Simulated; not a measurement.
Density of states of PbI2

```cif
data_structure
_symmetry_space_group_name_H-M 'P6_3mc'
_symmetry_Int_Tables_number 186
_cell_length_a 4.5570
_cell_length_b 4.5570
_cell_length_c 13.9580
_cell_angle_alpha 90.000
_cell_angle_beta 90.000
_cell_angle_gamma 120.000
_cell_volume 251.02
loop_
_atom_site_label
_atom_site_type_symbol
_atom_site_symmetry_multiplicity
_atom_site_Wyckoff_symbol
_atom_site_fract_x
_atom_site_fract_y
_atom_site_fract_z
_atom_site_occupancy
Pb1 Pb 2 b 0.33333 0.66667 0.00000 1
I1 I 2 b 0.33333 0.66667 0.36700 1
I2 I 2 a 0.00000 0.00000 0.63300 1
```

The runs use the primitive cell with vectors (4.557, 0.000, 0.000), (-2.279, 3.946, 0.000), (0.000, 0.000, 13.958) Å, to which the k mesh refers.

The cell is COD entry 9009140, as deposited and not checked against the literature; nothing was relaxed.

Spin–orbit coupling is left out, though it moves levels of the heavy atoms by tenths of an eV or more.

Level of theory: DFT, PBE, all-electron LAPW, scalar-relativistic.

Sampling and basis: a Γ-centred 6×6×2 k mesh, Fermi–Dirac smearing of 0.02 eV, basis error target 0.5 meV/atom, no spin polarisation.

States per eV and cell, averaged over 0.6 eV, from -3.5 to 3.5 eV, with energies (bin centres) from the valence-band top; empty bins are left out. The partial columns, the largest 4 alone, are projections on Löwdin-orthogonalised atomic shells (those that the program's projection atoms carry: the occupied ones and, for some elements, an empty d or f shell; other empty shells have no column), summed over atoms of an element. Weights on diffuse s and p shells depend on that basis and aren't pure angular character.

| E (eV) | total | I 5p | Pb 6p | Pb 6s | I 5s |
| --- | --- | --- | --- | --- | --- |
| -3.3 | 2.25 | 1.55 | 0.65 | 0.00 | 0.03 |
| -2.7 | 5.29 | 3.88 | 1.29 | 0.03 | 0.06 |
| -2.1 | 8.81 | 6.89 | 1.74 | 0.04 | 0.09 |
| -1.5 | 8.63 | 7.68 | 0.76 | 0.07 | 0.05 |
| -0.9 | 8.70 | 8.33 | 0.16 | 0.11 | 0.02 |
| -0.3 | 6.33 | 5.40 | 0.07 | 0.79 | 0.01 |
| 2.1 | 0.03 | 0.00 | 0.02 | 0.00 | 0.00 |
| 2.7 | 1.73 | 0.24 | 1.28 | 0.00 | 0.12 |
| 3.3 | 7.49 | 1.59 | 5.23 | 0.00 | 0.28 |

Q: Which of the resolved shells contributes most in the top eV of the valence band?

A: I 5p, with 91 % of all states there; Pb 6s follows with 7 %.

The run behind this (6 atoms in its input) took 76 s of wall time on 2 threads (processor not recorded). The program was a development build.
